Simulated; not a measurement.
**TiO2 with vanadium replacing Ti — gradients around a point defect**

Defect: vanadium replacing Ti, cell charge +1, 36 atoms; a supercell of TiO2 (rutile type, P4_2/mnm) built from a structure deposited in the COD, with all atoms left at the host's positions.

Space group Pmmm (No. 47); a = 6.4944, b = 6.4944, c = 8.8722 Å.

```
site  Wyckoff  site symmetry       x       y       z
   V       1a            mmm  0.0000  0.0000  0.0000
 Ti2       2q            mm2  0.0000  0.0000  0.3333
 Ti4       1f            mmm  0.5000  0.5000  0.0000
 Ti5       2t            mm2  0.5000  0.5000  0.3333
 Ti7       2s            mm2  0.5000  0.0000  0.1667
 Ti8       1d            mmm  0.5000  0.0000  0.5000
Ti10       2r            mm2  0.0000  0.5000  0.1667
Ti11       1g            mmm  0.0000  0.5000  0.5000
 O13       2i            2mm  0.3050  0.0000  0.0000
 O14       4w            .m.  0.3050  0.0000  0.3333
 O16       2k            2mm  0.8050  0.5000  0.0000
 O17       4x            .m.  0.8050  0.5000  0.3333
 O19       4v            m..  0.5000  0.3050  0.1667
 O20       2p            m2m  0.5000  0.3050  0.5000
 O22       4u            m..  0.0000  0.8050  0.1667
 O23       2n            m2m  0.0000  0.8050  0.5000
```

One atom of each set is listed.

Level of theory: DFT, PBE, plane waves and PAW, scalar-relativistic, 420 eV cutoff, Γ-centred 3×3×2 k-points, Fermi–Dirac smearing 0.01 eV, cell charge +1.

Conventions: |V_zz| ≥ |V_yy| ≥ |V_xx|, η = (V_xx − V_yy)/V_zz, C_Q = eQV_zz/h.

Moments used: Q(51V) = -52.00 mb; Q(17O) = -25.58 mb; Q(47Ti) = 302.0 mb.

The last gradient column comes from a run on the pure host: its own cell of 6 atoms at the same lattice, PBE, 7×7×11 k-points, atoms as given. Small differences can come from the two k-meshes. Its pressure is 5 GPa.

**Question.** List the sites by distance from the defect with their parameters.

**Answer.** The run is not spin-polarised.

```json
{"site": "V", "atoms alike": "1", "distance (Å)": "0.00", "V_zz (10²¹ V/m²)": "-0.89", "η": "0.56", "C_Q (MHz)": "1.11", "V_zz (η) in the pure host": "Ti -2.27 (0.29)"}
{"site": "O22", "atoms alike": "4", "distance (Å)": "1.95", "V_zz (10²¹ V/m²)": "2.74", "η": "0.91", "C_Q (MHz)": "-1.69", "V_zz (η) in the pure host": "2.37 (0.95)"}
{"site": "O13", "atoms alike": "2", "distance (Å)": "1.98", "V_zz (10²¹ V/m²)": "4.20", "η": "0.30", "C_Q (MHz)": "-2.60", "V_zz (η) in the pure host": "2.37 (0.95)"}
{"site": "Ti2", "atoms alike": "2", "distance (Å)": "2.96", "V_zz (10²¹ V/m²)": "-1.46", "η": "0.16", "C_Q (MHz)": "-10.6", "V_zz (η) in the pure host": "-2.27 (0.29)"}
{"site": "O16", "atoms alike": "2", "distance (Å)": "3.49", "V_zz (10²¹ V/m²)": "2.00", "η": "0.70", "C_Q (MHz)": "-1.24", "V_zz (η) in the pure host": "2.37 (0.95)"}
{"site": "O14", "atoms alike": "4", "distance (Å)": "3.56", "V_zz (10²¹ V/m²)": "-2.48", "η": "0.97", "C_Q (MHz)": "1.53", "V_zz (η) in the pure host": "2.37 (0.95)"}
{"site": "Ti7", "atoms alike": "2", "distance (Å)": "3.57", "V_zz (10²¹ V/m²)": "-1.75", "η": "0.22", "C_Q (MHz)": "-12.8", "V_zz (η) in the pure host": "-2.27 (0.29)"}
{"site": "Ti10", "atoms alike": "2", "distance (Å)": "3.57", "V_zz (10²¹ V/m²)": "-2.95", "η": "0.88", "C_Q (MHz)": "-21.6", "V_zz (η) in the pure host": "-2.27 (0.29)"}
{"site": "O19", "atoms alike": "4", "distance (Å)": "4.08", "V_zz (10²¹ V/m²)": "2.23", "η": "0.91", "C_Q (MHz)": "-1.38", "V_zz (η) in the pure host": "2.37 (0.95)"}
{"site": "O17", "atoms alike": "4", "distance (Å)": "4.57", "V_zz (10²¹ V/m²)": "2.02", "η": "0.66", "C_Q (MHz)": "-1.25", "V_zz (η) in the pure host": "2.37 (0.95)"}
{"site": "Ti4", "atoms alike": "1", "distance (Å)": "4.59", "V_zz (10²¹ V/m²)": "-2.43", "η": "0.29", "C_Q (MHz)": "-17.8", "V_zz (η) in the pure host": "-2.27 (0.29)"}
{"site": "O23", "atoms alike": "2", "distance (Å)": "4.61", "V_zz (10²¹ V/m²)": "-2.51", "η": "0.78", "C_Q (MHz)": "1.55", "V_zz (η) in the pure host": "2.37 (0.95)"}
{"site": "Ti8", "atoms alike": "1", "distance (Å)": "5.50", "V_zz (10²¹ V/m²)": "-1.93", "η": "0.06", "C_Q (MHz)": "-14.1", "V_zz (η) in the pure host": "-2.27 (0.29)"}
{"site": "O20", "atoms alike": "2", "distance (Å)": "5.84", "V_zz (10²¹ V/m²)": "2.21", "η": "0.88", "C_Q (MHz)": "-1.37", "V_zz (η) in the pure host": "2.37 (0.95)"}
```

The nearest sites are listed, then the nearest (where missing) and the farthest of each element: 14 of 16 sites, with |V_zz| up to 2.39 on the others.

Against the pure host, among the host's own atoms, the gradient tensor moves most on O13 at 1.98 Å, by 1.83 along its most changed direction (V_zz from 2.37 to 4.20); on O20, the farthest listed (5.84 Å), it moves by 0.23. On O14 and O23 the largest value lies along another axis than in the host, so the two V_zz can't be compared directly.

The impurity has 6 O at 1.95–1.98 Å.

The defect repeats with the cell of 36 atoms, so it feels its images. O16, Ti7, Ti10, O19, O17, Ti4 and O23 and others lie about as near to a second image as to the first, so V_zz and η there (zeros too) aren't those beside a lone defect. A uniform background compensates the cell's charge. With a gap of 0.4 eV on this mesh, small gradients can still move by 0.1 × 10²¹ V/m² or more as the k-mesh gets denser. The cell keeps the host's lattice, and with the defect in it the PBE pressure is 5 GPa (in a charged cell this depends on the convention for the mean potential). The neighbours have not yet relaxed around the defect (largest force 1.8 eV/Å), and relaxing can change the values around it severalfold. Where η is near 1 the sign of V_zz means little.

The run took 83 s of wall time (83 s of CPU time) and 1 GiB at its peak, on 1 thread of Arm Neoverse V2 (aarch64; 8 cores open to the job, memory cap 3.0 GiB, no GPU), a shared host with a load of 0.6 a core.
